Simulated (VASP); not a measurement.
# CsH (Pm-3m) in VASP: elastic constants with PBE

Aim: the elastic constants of CsH with PBE.

Program: VASP 6.6.1. These are calculated values, not measurements. Logs are shortened: lines on timing, memory, paths and dates and some standing lists are left out, and cuts for length are marked.

## 1. Starting point

The structure is cubic, space group Pm-3m (No. 221). The conventional cell has a = 3.854 Å, b = 3.854 Å, c = 3.854 Å, α = 90.00°, β = 90.00°, γ = 90.00°. Cs (site symmetry m-3m) is surrounded by 8 H at 3.34 Å. Around H (site symmetry m-3m) lie 8 Cs at 3.34 Å.

The cell comes from a database or a generator and needn't be the stable form of this composition.

## 2. Elastic constants, PBE

Input file INCAR:

```
PREC     = Accurate       # precision mode
ENCUT    = 600            # plane-wave cutoff, eV
EDIFF    = 1E-8           # SCF threshold, eV
ISMEAR   = 0              # smearing method
SIGMA    = 0.01           # smearing width, eV
LREAL    = False          # projectors in reciprocal space
LASPH    = True           # aspherical terms in the spheres
NELM     = 100            # most SCF steps
ALGO     = Normal         # electronic algorithm
ISIF     = 3              # what is computed and relaxed
LWAVE    = False          # write WAVECAR
LCHARG   = True           # write CHGCAR
GGA      = PE             # functional
IBRION   = 6              # ionic algorithm
NFREE    = 2            
POTIM    = 0.015          # step
NSW      = 1              # ionic steps
```

Input file KPOINTS:

```
regular mesh
0
Gamma
  5 5 5
```

Input file POSCAR:

```
CsH
1.0
    3.8537957128      0.0000000000      0.0000000000
    0.0000000000      3.8537957128      0.0000000000
    0.0000000000      0.0000000000      3.8537957128
Cs H
1 1
Direct
    0.0000000000      0.0000000000      0.0000000000
    0.5000000000      0.5000000000      0.5000000000
```

Potentials or basis: VASP PAW PBE potentials, release 64 (Cs_sv, H).

Run with:

```sh
cat potpaw_PBE.64/Cs_sv/POTCAR potpaw_PBE.64/H/POTCAR > POTCAR
mpirun -np 1 vasp_std > vasp.out
```

OUTCAR:

```text
PREC = Accurate
   ENCUT = 600
   EDIFF = 1E-8
   ISMEAR = 0
   LREAL = False
   LASPH = True
   NELM = 100
   ISIF = 3
   GGA = PE
   IBRION = 6
   NFREE = 2
   POTIM = 0.015
   NSW = 1

 ion  position               nearest neighbor table
   1  0.000  0.000  0.000-
   2  0.500  0.500  0.500-

  LATTYP: Found a simple cubic cell.
 ALAT       =     3.8537957128

  Lattice vectors:

 A1 = (   3.8537957128,   0.0000000000,   0.0000000000)
 A2 = (   0.0000000000,   3.8537957128,   0.0000000000)
 A3 = (   0.0000000000,   0.0000000000,   3.8537957128)

Analysis of symmetry for initial positions (statically):
=====================================================================
 Subroutine PRICEL returns:
 Original cell was already a primitive cell.

 Routine SETGRP: Setting up the symmetry group for a
 simple cubic supercell.

 Subroutine GETGRP returns: Found 48 space group operations
 (whereof 48 operations were pure point group operations)
 out of a pool of 48 trial point group operations.

The static configuration has the point symmetry O_h .

Analysis of symmetry for dynamics (positions and initial velocities):
=====================================================================
 Subroutine PRICEL returns:
 Original cell was already a primitive cell.

 Routine SETGRP: Setting up the symmetry group for a
 simple cubic supercell.

 Subroutine GETGRP returns: Found 48 space group operations
 (whereof 48 operations were pure point group operations)
 out of a pool of 48 trial point group operations.

The dynamic configuration has the point symmetry O_h .

 Subroutine INISYM returns: Found 48 space group operations
 (whereof 48 operations are pure point group operations),
 and found     1 'primitive' translations

----------------------------------------------------------------------------------------

                                     Primitive cell

[... 309 lines left out ...]

 Free energy of the ion-electron system (eV)
  ---------------------------------------------------
  ext. energy  EPLUGINS =         0.00000000
  ---------------------------------------------------
  free energy    TOTEN  =        -4.44790130 eV

  energy without entropy =       -4.44790130  energy(sigma->0) =       -4.44790130

 E-fermi :   0.2653     XC(G=0):  -7.8312

 val. band max:        0.2194096102   @ k =   0.4000   0.4000   0.4000
 cond. band min:       3.4706476596   @ k =   0.0000   0.4000   0.0000
 fundamental gap:      3.2512380494
 Fermi energy:         0.2652623709

 k-point     1 :       0.0000    0.0000    0.0000
  band No.  band energies     occupation
      1     -21.2524      2.00000
      2      -7.3809      2.00000
      3      -7.3809      2.00000
      4      -7.3809      2.00000
      5      -1.3535      2.00000
      6       3.9509      0.00000
      7       3.9510      0.00000
      8       7.5308      0.00000
      9       9.8201      0.00000
[... 231 lines left out ...]
  FREE ENERGIE OF THE ION-ELECTRON SYSTEM (eV)
  ---------------------------------------------------
  free  energy   TOTEN  =        -4.4479013038 eV

  energy  without entropy=       -4.4479013038  energy(sigma->0) =       -4.44790130

 INTERNAL STRAIN TENSORS FROM STRAINED CELLS
 ============================================

 INTERNAL STRAIN TENSOR FOR ION    1 for displacements in x,y,z  (eV/Angst):
          X           Y           Z          XY          YZ          ZX
  --------------------------------------------------------------------------------
  x     0.00000     0.00000     0.00000     0.00000     0.00000     0.00000
  y     0.00000     0.00000     0.00000     0.00000     0.00000     0.00000
  z     0.00000     0.00000     0.00000     0.00000     0.00000     0.00000

 INTERNAL STRAIN TENSORS FROM DISPLACED ATOMS
 ============================================

 INTERNAL STRAIN TENSOR FOR ION    1 for displacements in x,y,z  (eV/Angst):
          X           Y           Z          XY          YZ          ZX
  --------------------------------------------------------------------------------
  x     0.00000     0.00000     0.00000     0.00000     0.00000     0.00000
  y     0.00000     0.00000     0.00000     0.00000     0.00000     0.00000
  z     0.00000     0.00000     0.00000     0.00000     0.00000     0.00000

 INTERNAL STRAIN TENSOR FOR ION    2 for displacements in x,y,z  (eV/Angst):
          X           Y           Z          XY          YZ          ZX
  --------------------------------------------------------------------------------
  x     0.00000     0.00000     0.00000     0.00000     0.00000     0.00000
  y     0.00000     0.00000     0.00000     0.00000     0.00000     0.00000
  z     0.00000     0.00000     0.00000     0.00000     0.00000     0.00000

 Eigenvectors and eigenvalues of the dynamical matrix
 ----------------------------------------------------

   1 f  =    8.690385 THz    54.603298 2PiTHz  289.880032 cm-1    35.940527 meV
             X         Y         Z           dx          dy          dz
      0.000000  0.000000  0.000000     0.000000   -0.087416    0.000000
      1.926898  1.926898  1.926898     0.000000    0.996172    0.000000
[... 21 lines left out ...]
   6 f/i=    0.008700 THz     0.054666 2PiTHz    0.290214 cm-1     0.035982 meV
             X         Y         Z           dx          dy          dz
      0.000000  0.000000  0.000000     0.996172    0.000000   -0.000000
      1.926898  1.926898  1.926898     0.087416    0.000000    0.000000

--------------------------------------------------------------------------------------------------------

 ELASTIC MODULI CONTR FROM IONIC RELAXATION (kBar)
 Direction    XX          YY          ZZ          XY          YZ          ZX
 --------------------------------------------------------------------------------
 XX           0.0000      0.0000      0.0000      0.0000      0.0000      0.0000
 YY           0.0000      0.0000      0.0000      0.0000      0.0000      0.0000
 ZZ           0.0000      0.0000      0.0000      0.0000      0.0000      0.0000
 XY           0.0000      0.0000      0.0000      0.0000      0.0000      0.0000
 YZ           0.0000      0.0000      0.0000      0.0000      0.0000      0.0000
 ZX           0.0000      0.0000      0.0000      0.0000      0.0000      0.0000
 --------------------------------------------------------------------------------

 TOTAL ELASTIC MODULI (kBar)
 Direction    XX          YY          ZZ          XY          YZ          ZX
 --------------------------------------------------------------------------------
 XX         396.6590    -15.8289    -15.8289      0.0000      0.0000     -0.0000
 YY         -15.8289    396.6590    -15.8289     -0.0000      0.0000      0.0000
 ZZ         -15.8289    -15.8289    396.6590      0.0000     -0.0000     -0.0000
 XY           0.0000     -0.0000      0.0000     38.7458      0.0000      0.0000
 YZ           0.0000      0.0000     -0.0000      0.0000     38.7458      0.0000
 ZX          -0.0000      0.0000     -0.0000      0.0000      0.0000     38.7458
 --------------------------------------------------------------------------------
```

stdout:

```text
POSCAR found type information on POSCAR CsH
 POSCAR found :  2 types and       2 ions
 scaLAPACK will be used
 LDA part: xc-table for (Slater+PW92), standard interpolation
 POSCAR, INCAR and KPOINTS ok, starting setup
 FFT: planning ... GRIDC
 FFT: planning ... GRID_SOFT
 FFT: planning ... GRID
 WAVECAR not read
 entering main loop
 Found     2 degrees of freedom:
 Adding 6 more for cell shape distortion
 Finite differences POTIM= 0.01500 DOF=   8
 bond charge predicted
 Finite differences progress:
 bond charge predicted
 Finite differences progress:
 bond charge predicted
 Finite differences progress:
 bond charge predicted
 Finite differences progress:
 bond charge predicted
 Finite differences progress:
 bond charge predicted
 Finite differences progress:
 bond charge predicted
 Finite differences progress:
 bond charge predicted
 Finite differences progress:
 bond charge predicted
 Finite differences progress:
 bond charge predicted
 Finite differences progress:
 bond charge predicted
 Finite differences progress:
 bond charge predicted
 Finite differences progress:
 bond charge predicted
 Finite differences progress:
 bond charge predicted
 Finite differences progress:
 bond charge predicted
 Finite differences progress:
 bond charge predicted
 Finite differences progress:
```

Run time: 95 s. Hardware: 1 thread of AMD EPYC 9R45 (Zen 5), shared host; peak memory 0.18 GiB.

What came out:

```
Elastic constants C11, C12, C44                         : 40, -2, 4 GPa
Voigt bulk modulus                                      : 12 GPa
Highest phonon frequency at Γ, LO-TO splitting left out : 290 cm⁻¹
```

Phonon frequencies in cm⁻¹ (negative: imaginary):
| q point | frequencies |
| --- | --- |
| (0.000, 0.000, 0.000) | 0 0 0 290 290 290 |

Elastic tensor in Voigt notation (GPa, in the Cartesian axes of the cell as first typed):
```
40 -2 -2  0  0  0
-2 40 -2  0  0  0
-2 -2 40  0  0  0
 0  0  0  4  0  0
 0  0  0  0  4  0
 0  0  0  0  0  4
```

Clamped-ion elastic tensor (GPa):
```
40 -2 -2  0  0  0
-2 40 -2  0  0  0
-2 -2 40  0  0  0
 0  0  0  4  0  0
 0  0  0  0  4  0
 0  0  0  0  0  4
```

On the elastic constants: the cell is under a pressure of 0.07 GPa, the mean of the first three numbers on the first "in kB" line of OUTCAR. With IBRION = 6, VASP's tables follow a convention in which the nine constants of the upper-left block (C11, C12, …, C33) lack the cell's pressure, while stability, moduli and sound speeds follow from the slopes of stress against strain, which include it. So 0.07 GPa was added to those nine, and the others, such as C44, are unchanged. The table in the OUTCAR excerpt is as VASP printed it.

The run has no spin-orbit coupling, so splittings on Cs are missing.
